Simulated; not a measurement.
Runs of the program on WS2. The cell holds a slab with vacuum, 9 atoms: a = 3.183 Å, b = 3.183 Å, c = 28.532 Å, α = 90.00°, β = 90.00°, γ = 120.00°.

| task | level | cell | cutoff (eV) | basis error allowed | gap on the mesh (eV) | largest force (eV/Å) |
| --- | --- | --- | --- | --- | --- | --- |
| band structure | r2SCAN | as given | 259 | 0.002 eV/atom | (a) | 0.03 |
| band structure | LDA | as given | 260 | 0.002 eV/atom | 1.40 | (b) |
| single point | PBE | atoms moved at random, drawn with an rms of 0.05 Å | 323 | 0.001 eV/atom | 1.36 | 2.34 |
| single point | PBE | as given | 283 | 0.001 eV/atom | 1.47 | 0.27 |
| band structure | PBEsol | as given | 259 | 0.002 eV/atom | 1.44 | 0.12 |

Alike in all rows: potentials or basis all-electron LAPW, scalar-relativistic; no spin polarisation; k mesh 10 × 10 × 1; smearing fermi-dirac 0.05 eV.

**Question.** Estimate the missing entries.

**Answer.** (a) 1.59; (b) 0.40.

Caveats: spin-orbit coupling is left out, which moves the levels of the heavy elements.

A k mesh can miss the band edges, and the runs leave out spin-orbit coupling on W.

The runs don't all hold the same shells in valence.

Timing: 5 timed runs behind this (inputs of 9 atoms) took 33 s to 2.8 min of wall time each (median 38 s), on 8 threads of Intel Xeon 6975P-C (Granite Rapids) or Intel Xeon Platinum 8488C (Sapphire Rapids). The hosts were shared with other jobs. The program was a development build.
